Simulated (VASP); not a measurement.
# BP in VASP: one cell, several levels of theory

Aim: gap, levels, forces and stress of BP in the zincblende structure at fixed geometry. Runs: HSE06, PBE0.

Code: VASP 6.6.1. PAW datasets, plane waves. The values are computed, spin-unpolarised, and not measurements.

**Experimental background.**

Cubic BP has the zinc-blende structure ($F\bar{4}3m$), in which each atom forms four short, strong and only weakly polar covalent bonds, making the crystal stiff and its thermal expansion small.

X-ray diffraction gives a lattice parameter of $4.534\ \text{Å}$ for crystals grown from boron dissolved in nickel [1], $4.5356 \pm 0.0009\ \text{Å}$ for powder made by magnesium reduction of $\mathrm{BPO_4}$ [1], and $4.535 \pm 0.001\ \text{Å}$ for a polycrystalline bulk sintered at high pressure and recovered [2]. A metal-flux-grown single crystal gives larger values, $4.5383 \pm 0.0008\ \text{Å}$ at $100\ \text{K}$ and $4.5399 \pm 0.0008\ \text{Å}$ at $300\ \text{K}$ [3]. The full spread, about $0.006\ \text{Å}$, exceeds the change between those two temperatures. Zero-point expansion, absent from a static calculation, is larger still, roughly $0.01\ \text{Å}$. The linear expansion coefficient at room temperature is $(3.2 \pm 0.2) \times 10^{-6}\ \text{K}^{-1}$, from a fit to combined single-crystal X-ray and powder neutron data [3].

The stiffness of the network was measured at $300\ \text{K}$ by compression in neon up to $55\ \text{GPa}$. A Vinet fit to single-crystal data gives $B_0 = 179 \pm 1\ \text{GPa}$ and $B_0' = 3.3 \pm 0.1$ [4]. A Murnaghan fit to two powders and one single crystal together, with the zero-pressure cell volume fixed at $93.45\ \text{Å}^3$, gives $174 \pm 2\ \text{GPa}$ and $3.2 \pm 0.2$ [1]. The form of equation is unlikely to explain the difference, since three forms gave nearly equal results for the single-crystal data [4]. Earlier elastic measurements, quoted in both papers, gave $173\ \text{GPa}$ [1, 4].

Nanoindentation of the sintered bulk yields an isotropic Young's modulus of $362 \pm 36\ \text{GPa}$ and a shear modulus of $157 \pm 16\ \text{GPa}$ [2]. Both rest on a Poisson's ratio of $0.15$, estimated from an earlier experimental bulk modulus of $174\ \text{GPa}$ [2].

The slight polarity of the bonds splits the zone-centre optical mode. In the ambient Raman spectrum the TO component is a very weak band at $794\ \text{cm}^{-1}$ [1]. Nonlinear fits to data taken in neon give zero-pressure slopes of $5.77$ (TO) and $5.38\ \text{cm}^{-1}\,\text{GPa}^{-1}$ (LO) [1]; an earlier LO value, measured in methanol-ethanol and quoted there, is $4.89\ \text{cm}^{-1}\,\text{GPa}^{-1}$ [1]. With $B_0 = 174\ \text{GPa}$, the mode Grüneisen parameters are $1.26$ (TO) and $1.13$ (LO) [1]. The abstract of the same paper prints $1.16$ and $1.04$ [1], but the fitted slopes reproduce the former pair.

Sources

[1] "Boron phosphide under pressure: in situ study by Raman scattering and X-ray diffraction" (2015, arXiv:1505.05714)
[2] "Mechanical properties of boron phosphides" (2019, arXiv:1901.06272)
[3] "Thermal expansion coefficients of high thermal conducting BAs and BP materials" (2019, arXiv:1906.04101)
[4] "Equation of state of single-crystal cubic boron phosphide" (2014, arXiv:1407.1677)

The runs below aren't set against these values.

## Step 1: The structure to begin with

The cell comes from an earlier relaxation with r2SCAN in another program.

Space group F-43m (No. 216), cubic; conventional cell a = 4.537 Å, 11.67 Å³ an atom. Around B lie 4 P at 1.96 Å; around P lie 4 B at 1.96 Å.

The structure in full:

```xyz
2
Lattice="0.0000 2.2683 2.2683 2.2683 0.0000 2.2683 2.2683 2.2683 0.0000" Properties=species:S:1:pos:R:3 pbc="T T T"
B     0.0000    0.0000    0.0000
P     1.1342    1.1342    1.1342
```

## Step 2: HSE06 at this geometry

PBE orbitals are made first, and the hybrid starts from them.

Input file INCAR (PBE start):

```
ENCUT = 520.000000
SIGMA = 0.010000
EDIFF = 1.00e-05
GGA = PE
PREC = Accurate
ISMEAR = 0
NBANDS = 11
NELM = 120
LASPH = .TRUE.
LCHARG = .FALSE.
LWAVE = .TRUE.
LREAL = .FALSE.
```

Input file INCAR:

```
AEXX = 0.250000
ENCUT = 520.000000
HFSCREEN = 0.207900
SIGMA = 0.010000
EDIFF = 1.00e-07
ALGO = Normal
GGA = PE
PREC = Accurate
PRECFOCK = Fast
IBRION = -1
ISIF = 2
ISMEAR = 0
ISTART = 1
NBANDS = 11
NELM = 120
NSW = 0
LASPH = .TRUE.
LCHARG = .FALSE.
LHFCALC = .TRUE.
LWAVE = .FALSE.
LREAL = .FALSE.
```

Input file KPOINTS:

```
KPOINTS created by Atomic Simulation Environment
0
Gamma
6 6 6
0 0 0
```

Input file KPOINTS_OPT:

```
special points
7
Reciprocal
0.0000000000 0.0000000000 0.0000000000 1
0.5000000000 0.0000000000 0.5000000000 1
0.5000000000 0.2500000000 0.7500000000 1
0.3750000000 0.3750000000 0.7500000000 1
0.5000000000 0.5000000000 0.5000000000 1
0.6250000000 0.2500000000 0.6250000000 1
0.0000000000 0.4000000000 0.4000000000 1
```

Input file POSCAR:

```
B  P
 1.0000000000000000
     0.0000000000000000    2.2683156661148307    2.2683156661148307
     2.2683156661148307    0.0000000000000000    2.2683156661148307
     2.2683156661148307    2.2683156661148307    0.0000000000000000
 B   P
   1   1
Cartesian
  0.0000000000000000 -0.0000000000000000 -0.0000000000000000
  1.1341578330574154  1.1341578330574154  1.1341578330574154
```

The run uses the recommended PBE PAW datasets (8 valence electrons a neutral cell).

On the command line:

```bash
mpirun -np 1 vasp_std
```

The files below are those of the last stage.

Printed to the terminal (iteration lines stand in OSZICAR):

```text
POSCAR found type information on POSCAR B P
 POSCAR found :  2 types and       2 ions
 LDA part: xc-table for (Slater+PW92), standard interpolation
 found WAVECAR, reading the header
 POSCAR, INCAR and KPOINTS ok, starting setup
 FFT: planning ... GRIDC
 FFT: planning ... GRID_SOFT
 FFT: planning ... GRID
 reading WAVECAR
 the WAVECAR file was read successfully
 initial charge from wavefunction
 entering main loop
 Start KPOINTS_OPT (optional k-point list driver)
k-point batch [1-7\7]
```

OSZICAR:

```text
N       E                     dE             d eps       ncg     rms          rms(c)
DAV:   1    -0.148234204218E+02   -0.14823E+02   -0.25476E-01   379   0.317E+00    0.161E+00
DAV:   2    -0.148249115870E+02   -0.14912E-02   -0.40243E-03   423   0.420E-01    0.106E+00
DAV:   3    -0.148245637420E+02    0.34784E-03   -0.22751E-04   414   0.108E-01    0.605E-01
DAV:   4    -0.148244358682E+02    0.12787E-03   -0.43757E-05   400   0.480E-02    0.339E-01
DAV:   5    -0.148243924298E+02    0.43438E-04   -0.12678E-05   394   0.259E-02    0.189E-01
DAV:   6    -0.148243778237E+02    0.14606E-04   -0.43136E-06   401   0.150E-02    0.105E-01
DAV:   7    -0.148243728624E+02    0.49613E-05   -0.14987E-06   406   0.871E-03    0.578E-02
DAV:   8    -0.148243712091E+02    0.16534E-05   -0.48381E-07   422   0.508E-03    0.319E-02
DAV:   9    -0.148243706670E+02    0.54206E-06   -0.15373E-07   310   0.292E-03    0.178E-02
DAV:  10    -0.148243704932E+02    0.17385E-06   -0.58618E-08   194   0.177E-03    0.976E-03
DAV:  11    -0.148243704406E+02    0.52551E-07   -0.21763E-08   194   0.105E-03
   1 F= -.14824370E+02 E0= -.14824370E+02  d E =-.245006E-14
       N       E                     dE             ncg
DAV:   1     0.207384538783E+03   -0.18071E+04      154
DAV:   2     0.380796128740E+02   -0.16930E+03      210
DAV:   3     0.312001542451E+02   -0.68795E+01      203
DAV:   4     0.311409610302E+02   -0.59193E-01      192
DAV:   5     0.311407072820E+02   -0.25375E-03      187
DAV:   6     0.311407059484E+02   -0.13337E-05      189
DAV:   7     0.311407059416E+02   -0.67666E-08      192
```

The lines after F= are the extra pass for the points of KPOINTS_OPT, at fixed density; their E is not a total energy.

Parts of OUTCAR:

```text
k-points           NKPTS =     16   k-points in BZ     NKDIM =    216   number of bands    NBANDS=     11

   NELECT =       8.0000    total number of electrons

   dimension x,y,z NGX =    24 NGY =   24 NGZ =   24
   dimension x,y,z NGXF=    48 NGYF=   48 NGZF=   48

  energy-cutoff  :      520.00
  volume of cell :       23.34
      direct lattice vectors                 reciprocal lattice vectors
     0.000000000  2.268315666  2.268315666    -0.220427874  0.220427874  0.220427874
     2.268315666  0.000000000  2.268315666     0.220427874 -0.220427874  0.220427874
     2.268315666  2.268315666  0.000000000     0.220427874  0.220427874 -0.220427874

 k-points in reciprocal lattice and weights: KPOINTS created by Atomic Simulation Env
   0.00000000  0.00000000  0.00000000       0.005
   0.16666667  0.00000000  0.00000000       0.037
   0.33333333  0.00000000  0.00000000       0.037
   0.50000000  0.00000000  0.00000000       0.019
   0.16666667  0.16666667  0.00000000       0.028
   0.33333333  0.16666667  0.00000000       0.111
   0.50000000  0.16666667  0.00000000       0.111
  -0.33333333  0.16666667  0.00000000       0.111
[... 8 more k-points ...]

 E-fermi :   7.0674

 k-point     1 :       0.0000    0.0000    0.0000
  band No.  band energies     occupation
      1     -10.0830      2.00000
      2       7.0182      2.00000
      3       7.0182      2.00000
      4       7.0182      2.00000
      5      11.3554      0.00000
      6      11.3554      0.00000
      7      11.3554      0.00000
      8      15.7205      0.00000
      9      19.6231      0.00000
     10      20.4703      0.00000
     11      20.4703      0.00000

 k-point     2 :       0.1667    0.0000    0.0000
  band No.  band energies     occupation
      1      -9.5359      2.00000
      2       3.9333      2.00000
      3       6.3089      2.00000
      4       6.3089      2.00000
      5      11.9970      0.00000
      6      12.3271      0.00000
      7      12.3271      0.00000
      8      17.0630      0.00000
      9      19.1837      0.00000
     10      19.1837      0.00000
     11      20.9687      0.00000

 k-point     3 :       0.3333    0.0000    0.0000
  band No.  band energies     occupation
      1      -7.9751      2.00000
      2      -0.4135      2.00000
      3       5.4130      2.00000
      4       5.4130      2.00000
      5      11.8817      0.00000
      6      12.9101      0.00000
      7      12.9101      0.00000
      8      18.4644      0.00000
      9      20.2433      0.00000
     10      20.2433      0.00000
     11      21.7618      0.00000

 k-point     4 :       0.5000    0.0000    0.0000
  band No.  band energies     occupation
      1      -6.4164      2.00000
      2      -2.9839      2.00000
      3       5.0844      2.00000
      4       5.0844      2.00000
      5      11.7622      0.00000
      6      12.7394      0.00000
      7      12.7394      0.00000
      8      18.3832      0.00000
      9      23.2238      0.00000
     10      23.2238      0.00000
     11      23.3090      0.00000

 k-point     5 :       0.1667    0.1667    0.0000
  band No.  band energies     occupation
      1      -9.3522      2.00000
      2       4.8907      2.00000
      3       5.1521      2.00000
      4       5.1521      2.00000
      5      10.2998      0.00000
      6      14.0010      0.00000
      7      14.0010      0.00000
      8      15.0387      0.00000
      9      19.0438      0.00000
     10      21.2385      0.00000
     11      21.7752      0.00000

 k-point     6 :       0.3333    0.1667    0.0000
  band No.  band energies     occupation
      1      -8.1144      2.00000
      2       1.1535      2.00000
      3       4.2586      2.00000
      4       4.2716      2.00000
      5      10.8238      0.00000
      6      14.2996      0.00000
      7      14.8008      0.00000
      8      15.1663      0.00000
      9      21.1171      0.00000
     10      22.0293      0.00000
     11      23.2061      0.00000

 k-point     7 :       0.5000    0.1667    0.0000
  band No.  band energies     occupation
      1      -6.2462      2.00000
      2      -2.2150      2.00000
      3       3.1001      2.00000
      4       4.1934      2.00000
      5      11.1966      0.00000
      6      14.4978      0.00000
      7      14.6211      0.00000
      8      17.2801      0.00000
      9      21.0147      0.00000
     10      23.2380      0.00000
     11      24.5882      0.00000

[... the tables of k-points 8 to 16 left out ...]

  Total       -0.2741323     -0.2741323     -0.2741323     -0.0000000     -0.0000000      0.0000000
  in kB      -18.8161327    -18.8161327    -18.8161327     -0.0000000     -0.0000000      0.0000000
  external PRESSURE =     -18.8161327 kB  Pullay stress =       0.0000000 kB

 POSITION                                       TOTAL-FORCE (eV/Angst)
 -----------------------------------------------------------------------------------
      0.00000      0.00000      0.00000        -0.000000     -0.000000     -0.000000
      1.13416      1.13416      1.13416         0.000000      0.000000      0.000000
 -----------------------------------------------------------------------------------
    total drift:                                0.000000      0.000000      0.000000

  FREE ENERGIE OF THE ION-ELECTRON SYSTEM (eV)
  ---------------------------------------------------
  free  energy   TOTEN  =       -14.8243704406 eV

  energy  without entropy=      -14.8243704406  energy(sigma->0) =      -14.82437044
```

Wall time 91 s (1 MPI rank of Intel Xeon 6975P-C, shared host); peak memory 0.25 GiB. That is the last stage alone.

The levels at the points of KPOINTS_OPT are read from vasprun.xml.

Band energies at the special points (eV, zero at the top of v, the last band that the electrons fill by count):

```tsv
point	v−1	v	c	c+1
Γ	0.00	0.00	4.34	4.34
X	-4.53	-4.53	2.06	2.41
W	-6.19	-5.98	6.34	7.77
K	-6.81	-3.85	2.93	7.07
L	-1.93	-1.93	4.74	5.72
U	-6.81	-3.85	2.93	7.07
```

Gap with HSE06: 1.97 eV, valence top at Γ, conduction bottom at (0.00, 0.40, 0.40). Least direct gap: 4.34 eV. Pressure: -1.88 GPa; the forces vanish within 0.01 eV/Å.

## Step 3: Single point with PBE0

PBE orbitals are made first, and the hybrid starts from them.

INCAR (PBE start) is that of step 2.

Changes to INCAR since step 2:

```diff
@@ -2,3 +2,2 @@
 ENCUT = 520.000000
-HFSCREEN = 0.207900
 SIGMA = 0.010000
@@ -21 +20,2 @@
 LREAL = .FALSE.
+HFRCUT = -1
```

KPOINTS is that of step 2.

KPOINTS_OPT is that of step 2.

POSCAR is that of step 2.

On the command line:

```bash
mpirun -np 1 vasp_std
```

The files below are those of the last stage.

Printed to the terminal (iteration lines stand in OSZICAR):

```text
POSCAR found type information on POSCAR B P
 POSCAR found :  2 types and       2 ions
 LDA part: xc-table for (Slater+PW92), standard interpolation
 found WAVECAR, reading the header
 POSCAR, INCAR and KPOINTS ok, starting setup
 FFT: planning ... GRIDC
 FFT: planning ... GRID_SOFT
 FFT: planning ... GRID
 HFRCUT set to (new)   10.6373930034462
 reading WAVECAR
 the WAVECAR file was read successfully
 initial charge from wavefunction
 entering main loop
 Start KPOINTS_OPT (optional k-point list driver)
k-point batch [1-7\7]
```

OSZICAR:

```text
N       E                     dE             d eps       ncg     rms          rms(c)
DAV:   1    -0.157570145795E+02   -0.15757E+02   -0.27205E-01   376   0.322E+00    0.161E+00
DAV:   2    -0.157595766095E+02   -0.25620E-02   -0.56586E-03   423   0.454E-01    0.108E+00
DAV:   3    -0.157592578478E+02    0.31876E-03   -0.36033E-04   406   0.127E-01    0.621E-01
DAV:   4    -0.157591257950E+02    0.13205E-03   -0.48052E-05   406   0.505E-02    0.350E-01
DAV:   5    -0.157590792930E+02    0.46502E-04   -0.12919E-05   391   0.267E-02    0.196E-01
DAV:   6    -0.157590634132E+02    0.15880E-04   -0.46018E-06   404   0.155E-02    0.109E-01
DAV:   7    -0.157590581022E+02    0.53111E-05   -0.16422E-06   406   0.919E-03    0.606E-02
DAV:   8    -0.157590563439E+02    0.17582E-05   -0.55363E-07   424   0.539E-03    0.336E-02
DAV:   9    -0.157590557693E+02    0.57463E-06   -0.18275E-07   342   0.314E-03    0.187E-02
DAV:  10    -0.157590555869E+02    0.18238E-06   -0.61454E-08   194   0.185E-03    0.104E-02
DAV:  11    -0.157590555330E+02    0.53878E-07   -0.24423E-08   197   0.110E-03
   1 F= -.15759056E+02 E0= -.15759056E+02  d E =-.647860E-19
       N       E                     dE             ncg
DAV:   1     0.187263392275E+03   -0.18272E+04      154
DAV:   2     0.151609261880E+02   -0.17210E+03      202
DAV:   3     0.831725805960E+01   -0.68437E+01      203
DAV:   4     0.826091055115E+01   -0.56348E-01      192
DAV:   5     0.826068221087E+01   -0.22834E-03      187
DAV:   6     0.826068104729E+01   -0.11636E-05      189
DAV:   7     0.826068104166E+01   -0.56243E-08      181
```

From OUTCAR:

```text
k-points           NKPTS =     16   k-points in BZ     NKDIM =    216   number of bands    NBANDS=     11

   NELECT =       8.0000    total number of electrons

   dimension x,y,z NGX =    24 NGY =   24 NGZ =   24
   dimension x,y,z NGXF=    48 NGYF=   48 NGZF=   48

  energy-cutoff  :      520.00
  volume of cell :       23.34
      direct lattice vectors                 reciprocal lattice vectors
     0.000000000  2.268315666  2.268315666    -0.220427874  0.220427874  0.220427874
     2.268315666  0.000000000  2.268315666     0.220427874 -0.220427874  0.220427874
     2.268315666  2.268315666  0.000000000     0.220427874  0.220427874 -0.220427874

 k-points in reciprocal lattice and weights: KPOINTS created by Atomic Simulation Env
   0.00000000  0.00000000  0.00000000       0.005
   0.16666667  0.00000000  0.00000000       0.037
   0.33333333  0.00000000  0.00000000       0.037
   0.50000000  0.00000000  0.00000000       0.019
   0.16666667  0.16666667  0.00000000       0.028
   0.33333333  0.16666667  0.00000000       0.111
   0.50000000  0.16666667  0.00000000       0.111
  -0.33333333  0.16666667  0.00000000       0.111
[... 8 more k-points ...]

 E-fermi :   6.7310

 k-point     1 :       0.0000    0.0000    0.0000
  band No.  band energies     occupation
      1     -10.5204      2.00000
      2       6.6721      2.00000
      3       6.6721      2.00000
      4       6.6721      2.00000
      5      11.6953      0.00000
      6      11.6953      0.00000
      7      11.6953      0.00000
      8      16.1030      0.00000
      9      20.0143      0.00000
     10      20.8605      0.00000
     11      20.8605      0.00000

 k-point     2 :       0.1667    0.0000    0.0000
  band No.  band energies     occupation
      1      -9.9724      2.00000
      2       3.5473      2.00000
      3       5.9480      2.00000
      4       5.9480      2.00000
      5      12.3566      0.00000
      6      12.6860      0.00000
      7      12.6860      0.00000
      8      17.4513      0.00000
      9      19.5718      0.00000
     10      19.5718      0.00000
     11      21.3596      0.00000

 k-point     3 :       0.3333    0.0000    0.0000
  band No.  band energies     occupation
      1      -8.4124      2.00000
      2      -0.8444      2.00000
      3       5.0403      2.00000
      4       5.0403      2.00000
      5      12.2478      0.00000
      6      13.2814      0.00000
      7      13.2814      0.00000
      8      18.8600      0.00000
      9      20.6428      0.00000
     10      20.6428      0.00000
     11      22.1583      0.00000

 k-point     4 :       0.5000    0.0000    0.0000
  band No.  band energies     occupation
      1      -6.8462      2.00000
      2      -3.4179      2.00000
      3       4.7049      2.00000
      4       4.7049      2.00000
      5      12.1277      0.00000
      6      13.1085      0.00000
      7      13.1085      0.00000
      8      18.7752      0.00000
      9      23.6274      0.00000
     10      23.6274      0.00000
     11      23.7062      0.00000

 k-point     5 :       0.1667    0.1667    0.0000
  band No.  band energies     occupation
      1      -9.7890      2.00000
      2       4.5166      2.00000
      3       4.7775      2.00000
      4       4.7775      2.00000
      5      10.6423      0.00000
      6      14.3754      0.00000
      7      14.3754      0.00000
      8      15.4185      0.00000
      9      19.4362      0.00000
     10      21.6311      0.00000
     11      22.1645      0.00000

 k-point     6 :       0.3333    0.1667    0.0000
  band No.  band energies     occupation
      1      -8.5512      2.00000
      2       0.7376      2.00000
      3       3.8750      2.00000
      4       3.8914      2.00000
      5      11.1824      0.00000
      6      14.6764      0.00000
      7      15.1835      0.00000
      8      15.5512      0.00000
      9      21.5199      0.00000
     10      22.4296      0.00000
     11      23.5998      0.00000

 k-point     7 :       0.5000    0.1667    0.0000
  band No.  band energies     occupation
      1      -6.6799      2.00000
      2      -2.6473      2.00000
      3       2.7062      2.00000
      4       3.8083      2.00000
      5      11.5596      0.00000
      6      14.8790      0.00000
      7      15.0032      0.00000
      8      17.6776      0.00000
      9      21.4134      0.00000
     10      23.6415      0.00000
     11      24.9836      0.00000

[... the tables of k-points 8 to 16 left out ...]

  Total       -0.2936373     -0.2936373     -0.2936373      0.0000000      0.0000000     -0.0000000
  in kB      -20.1549348    -20.1549348    -20.1549348      0.0000000      0.0000000     -0.0000000
  external PRESSURE =     -20.1549348 kB  Pullay stress =       0.0000000 kB

 POSITION                                       TOTAL-FORCE (eV/Angst)
 -----------------------------------------------------------------------------------
      0.00000      0.00000      0.00000         0.000000      0.000000      0.000000
      1.13416      1.13416      1.13416        -0.000000     -0.000000     -0.000000
 -----------------------------------------------------------------------------------
    total drift:                               -0.000000      0.000000      0.000000

  FREE ENERGIE OF THE ION-ELECTRON SYSTEM (eV)
  ---------------------------------------------------
  free  energy   TOTEN  =       -15.7590555330 eV

  energy  without entropy=      -15.7590555330  energy(sigma->0) =      -15.75905553
```

Run time: 82 s. Hardware: 1 MPI rank of Intel Xeon 6975P-C, shared host; peak memory 0.16 GiB. That is the last stage alone.

The levels at the points of KPOINTS_OPT are read from vasprun.xml.

Levels at the named points, in eV from the top of band v (v: the last filled band by count, c: the next):

```tsv
point	v−1	v	c	c+1
Γ	0.00	0.00	5.02	5.02
X	-4.57	-4.57	2.76	3.11
W	-6.27	-6.05	7.08	8.51
K	-6.89	-3.89	3.64	7.81
L	-1.97	-1.97	5.46	6.44
U	-6.89	-3.89	3.64	7.81
```

PBE0 gives an indirect gap of 2.67 eV, from Γ to (0.00, 0.40, 0.40); the least direct gap is 5.02 eV. Pressure: -2.02 GPa; the forces vanish within 0.01 eV/Å.

## Step 4: What came out

| level | gap (eV) | pressure (GPa) |
| --- | --- | --- |
| HSE06 | 1.97 | -1.88 |
| PBE0 | 2.67 | -2.02 |

The gap runs from 1.97 eV (HSE06) to 2.67 eV (PBE0).
